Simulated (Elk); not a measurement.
Runs of Elk 11.2.3 (patched build) on Si. Symmetry: Fd-3m, No. 227, cubic system. The conventional cell has a = 5.444 Å, b = 5.444 Å, c = 5.444 Å, α = 90.00°, β = 90.00°, γ = 90.00°. Around Si (site symmetry -43m) lie 4 Si at 2.36 Å. 

```csv
task,level,potentials or basis,tasks,gmaxvr,lmaxapw,nxlo,lorbcnd,rgkmax,gap on the mesh (eV)
single point,PBE,APW+lo converged,"[0, 33, 43, 53]",20,10,2,yes,10,0.63
band structure,PBEsol,APW+lo,"[0, 21]",14,9,-,-,8,0.52
single point,PBE,APW+lo,[0],14,9,-,-,8,0.63
band structure,LDA,APW+lo,"[0, 21]",14,9,-,-,8,0.53
band structure,TB-mBJ,APW+lo,"[0, 21]",14,9,-,-,8,(a)
```

Alike in all rows: no spin polarisation; cell as given; k mesh 8 × 8 × 8; smearing fermi-dirac 0.05 eV.

Estimate the missing entries.

(a) 1.29.

Caveats: this is a model potential without an energy functional, so only levels have meaning (some runs).

A k mesh can miss the band edges.

Not every run made on this cell is shown here.

Run times: 5 timed runs behind this (inputs of 2 atoms) needed 3.6 to 29 s of wall time each (median 11 s), on 2 to 4 threads of Arm Neoverse V1 or Intel Xeon 6975P-C (Granite Rapids). The hosts were shared with other jobs.
